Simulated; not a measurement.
# TlF (I4/mmm), two-dimensional strain map

Method: DFT LDA, scalar-relativistic, plane waves, PAW. Settings: plane waves to 420 eV, k-mesh 10×10×10 (Γ-centred), Gaussian smearing 0.05 eV. Spin–orbit coupling is left out, which matters for the heavy elements here. No spin polarisation. Energies are free energies at this smearing, counted from the undisturbed cell; pressure is positive in compression.

The undisturbed cell (as given, not relaxed at this level; it stands at -2.2 GPa, and it needn't be the usual structure):

```xyz
2
Lattice="-1.8855 1.8855 3.0575 1.8855 -1.8855 3.0575 1.8855 1.8855 -3.0575" Properties=species:S:1:pos:R:3 pbc="T T T"
Tl    0.0000    0.0000    0.0000
F     0.0000    0.0000    3.0575
```

The cell is strained by p along both x and y and by q along z, fractional coordinates fixed. Points are written (p, q).

Energy above the undisturbed cell in meV/atom (a dash: not computed):

```csv
p \ q,-0.030,-0.015,0.000,0.015,0.030
-0.030,-5.2,0.5,6.7,13.3,20.3
-0.015,-15.4,-8.5,-1.1,6.7,14.7
0.000,-16.8,-8.6,0.0,8.8,17.8
0.015,-10.9,-1.5,8.2,18.2,28.2
0.030,0.9,11.6,22.5,33.4,44.4
```

Pressure in GPa:

```
 p \ q  -0.030  -0.015  0.000  0.015  0.030
-0.030     1.7     1.3    1.0    0.7    0.5
-0.015    -0.2    -0.5   -0.8   -1.0   -1.2
 0.000    -1.7    -2.0   -2.2   -2.4   -2.6
 0.015    -3.0    -3.2   -3.4   -3.6   -3.7
 0.030    -4.0    -4.2   -4.4   -4.5   -4.6
```

Gap on the k-mesh in eV:

| p \ q | -0.030 | -0.015 | 0.000 | 0.015 | 0.030 |
| --- | --- | --- | --- | --- | --- |
| -0.030 | 1.48 | 1.52 | 1.56 | 1.59 | 1.63 |
| -0.015 | 1.62 | 1.66 | 1.70 | 1.73 | 1.77 |
| 0.000 | 1.75 | 1.79 | 1.83 | 1.86 | 1.89 |
| 0.015 | 1.87 | 1.91 | 1.94 | 1.98 | 2.01 |
| 0.030 | 1.98 | 2.02 | 2.05 | 2.08 | 2.11 |

Run times: 25 of the runs behind this (LDA single point; inputs of 2 atoms) took 3.6 to 5.4 s of wall time each (median 4 s), on one thread of Arm Neoverse V1 or Arm Neoverse V2. Launch command: `dft run input.yaml --threads 1 --pin off --max-ram 2560MiB --backend cpu --events-out ev --progress --plain --runs-dir out`. The hosts were shared, and the program was a development build.
